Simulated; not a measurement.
Input of a run:

File input.yaml:

```yaml
crystal:
  lattice:
    - [2.8795009639, 0.0, 0.0]
    - [0.039072758, 2.8792794796, 0.0]
    - [0.0174953863, 0.0172449008, 5.1763391994]
  atoms:
    - { symbol: Cu, position: [0.0, 0.5, 0.0] }
    - { symbol: Cu, position: [0.5, 0.0, 0.5] }
    - { symbol: O, position: [0.99842397, 0.00167178, 0.7498871] }
    - { symbol: O, position: [0.00157603, 0.99832822, 0.2501129] }
hamiltonian:
  xc: pbesol
  pseudopotentials: { kind: paw }
kpoints:
  mp_grid: { grid: [8, 8, 6] }
scf:
  occupations: { method: fermi_dirac, width: 0.05 }
phonons:
  method: dfpt
```

Potentials or basis: built-in PAW.

Run with:

```console
$ dft run input.yaml --threads 2 --pin off --max-ram 5632MiB --backend cpu --events-out ev --progress --plain --runs-dir out
```

Estimate the highest phonon frequency at Γ.

518 cm⁻¹.

Predict the band gap on the k mesh.

none (metal or under the smearing width).

Phonon frequencies in cm⁻¹ (negative: imaginary):
| q point | frequencies |
| --- | --- |
| (0.000, 0.000, 0.000) | 0 0 0 174 175 291 301 303 462 465 505 518 |

Caveat: the run has no spin polarisation; semilocal functionals often make such compounds metallic where correlation or magnetic order opens a gap, which also shifts bond lengths. With open d or f shells a metallic result of PBEsol can be an artefact of self-interaction; +U or a hybrid may open a gap.

Run time: a run of the PBEsol phonon calculation behind this took 2.1 min on 2 threads of Arm Neoverse V1, with a peak memory of 1 GiB. The host was shared with other jobs. The program was a development build.
